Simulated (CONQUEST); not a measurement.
Crystal: AlAs.

```
As Al
1.0
     4.00279    0.00000    0.00000
     0.00000    4.00279    0.00000
     0.00000    0.00000    5.66080
As Al
2 2
Direct
  0.48721 0.99773 0.74956
  0.98721 0.49773 0.24956
  0.49869 0.50445 0.49266
  0.99869 0.00445 0.99266
```

The cell isn't the ideal one: atoms moved at random, drawn with an rms of 0.05 Å.

Base run:

| Property | Result |
| --- | --- |
| Program | CONQUEST 1.3 |
| Functional | PBE |
| Potentials or basis | PseudoDojo NC PBE, SZ, linear scaling with L range 16 bohr, grid cutoff 120 Ha |
| Occupations | none (density matrix without k points) |
| Spin | no spin polarisation |

Its results: pressure 10.2 GPa; largest force 0.922 eV/Å.

**Question.** After a change of settings the same cell gave: pressure 12.8 GPa; largest force 0.949 eV/Å. Which change was it?
A. potentials or basis from PseudoDojo NC PBE, SZ, linear scaling with L range 16 bohr, grid cutoff 120 Ha to PseudoDojo NC PBE, SZ, linear scaling with L range 18 bohr, grid cutoff 120 Ha
B. potentials or basis from PseudoDojo NC PBE, SZ, linear scaling with L range 16 bohr, grid cutoff 120 Ha to PseudoDojo NC PBE, SZ, grid cutoff 120 Ha; occupations from none (density matrix without k points) to fermi-dirac, width 0.05 eV
C. potentials or basis from PseudoDojo NC PBE, SZ, linear scaling with L range 16 bohr, grid cutoff 120 Ha to PseudoDojo NC PBE, SZ, linear scaling with L range 14 bohr, grid cutoff 120 Ha

**Answer.** C.

Caveats: the atomic basis is small; the density matrix is cut off at a finite range, which raises the energy and shifts forces and pressure; the basis of atomic orbitals isn't converged, which shifts pressures, moduli and gaps.

Time and hardware: 4 timed runs behind this (PBE single point) needed 19 s to 4.2 min of wall time each, on one thread of Intel Xeon Platinum 8259CL (Skylake/Cascade Lake). Launch command: `OMP_NUM_THREADS=1 Conquest`. The hosts were shared, so the times are rough.
